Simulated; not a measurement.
**Field gradients against strain in Sr₂NCl**

```
CELL_PARAMETERS angstrom
1.94430 1.12254 6.96590
-1.94430 1.12254 6.96590
0.00000 -2.24508 6.96590
ATOMIC_POSITIONS crystal
Sr 0.23080 0.23080 0.23080
Sr 0.76920 0.76920 0.76920
N 0.50000 0.50000 0.50000
Cl 0.00000 0.00000 0.00000
```

Atom numbers follow the list: Sr1, Sr2, N3, Cl4.

The cell is COD entry 1528370, as deposited and not checked against the literature; nothing was relaxed.

Method: DFT, PBEsol, all-electron PAW with datasets made for the crystal, scalar-relativistic.

Settings: a Γ-centred 9×9×9 k mesh, Fermi–Dirac smearing of 0.02 eV, cutoff 260 eV (chosen by the program for this cell), no spin polarisation.

The cell is scaled evenly. Fractional coordinates are held (clamped ions).

The columns are Cartesian components of the electric field gradient at the nuclei, in 10²¹ V/m².

No spin–orbit coupling: at heavy atoms the gradients can be off by tens of per cent for that reason.

Only quantities that a quadratic follows smoothly over the whole series are listed; rougher ones are left out.

| ln(V/Vcell) | Vzz at Cl4 |
| --- | --- |
| -0.0408 | 1.45 |
| -0.0202 | 1.53 |
| 0.0000 | 1.60 |
| 0.0100 | 1.64 |
| 0.0198 | 1.67 |

**Question.** Fit the series and give the gradient–strain slopes.

**Answer.** Least-squares fits y = p0 + p1 x + p2 x² to the rows give Vzz at Cl4: p1 = 3.54, p2 = -4.7. The slopes p1 are in 10²¹ V/m² per unit strain, for clamped ions.

**Question.** One run, at ln(V/Vcell) = -0.0101, is withheld. Predict its row.

**Answer.** The fits give 1.57; the run gave 1.57.

Cost: 6 timed runs behind this (inputs of 4 atoms) took 13 to 41 s of wall time each (median 21 s), on one thread of various Arm Neoverse and Intel Xeon processors. Launch command: `dft run input.yaml --threads 1 --pin off --max-ram 4096MiB --backend cpu --events-out ev --progress --plain --runs-dir out`. The hosts were shared, and the program was a development build.
